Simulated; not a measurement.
The system is SrC2.

```xyz
3
Lattice="-2.0572 2.0572 3.3830 2.0572 -2.0572 3.3830 2.0572 2.0572 -3.3830" Properties=species:S:1:pos:R:3 pbc="T T T"
Sr    0.0000    0.0000    0.0000
C     0.0000    0.0000    3.9784
C     0.0000    0.0000    2.7876
```

Base run:

* Program: an electronic-structure code
* Functional: HSE06
* Potentials or basis: built-in PAW
* Cutoff: 420 eV (not typed: the program's choice for these potentials)
* k mesh: 6 × 6 × 6
* Occupations: fermi-dirac, width 0.05 eV
* Spin: no spin polarisation

Its results: band gap on the k mesh 3.22 eV, indirect (least direct gap 4.00 eV); pressure 5.8 GPa; largest force 5.813 eV/Å.

Question: The run is repeated on the same cell with these changes: functional from HSE06 to PBE0. What comes out?

Answer: Band gap on the k mesh 3.97 eV, indirect (least direct gap 4.76 eV); pressure 5.7 GPa; largest force 5.782 eV/Å.

Caveats: the PAW data sets come from PBE, with cores solved anew for the run's functional, which leaves a small shift of forces and pressure; forces of over 1 eV/Å show positions far from the minimum, so gaps and moduli don't describe the material at rest; the thresholds are loose for stress.

Wall-clock times with 3 atoms in the input: PBE0 band structure, 43 s; HSE06 band structure, 49 s. They ran on one NVIDIA H100 GPU, with 2 threads of AMD EPYC 7R13 (Zen 3). Each time covers all that its run computed. The hosts were shared, so the times are rough. The program was a development build.
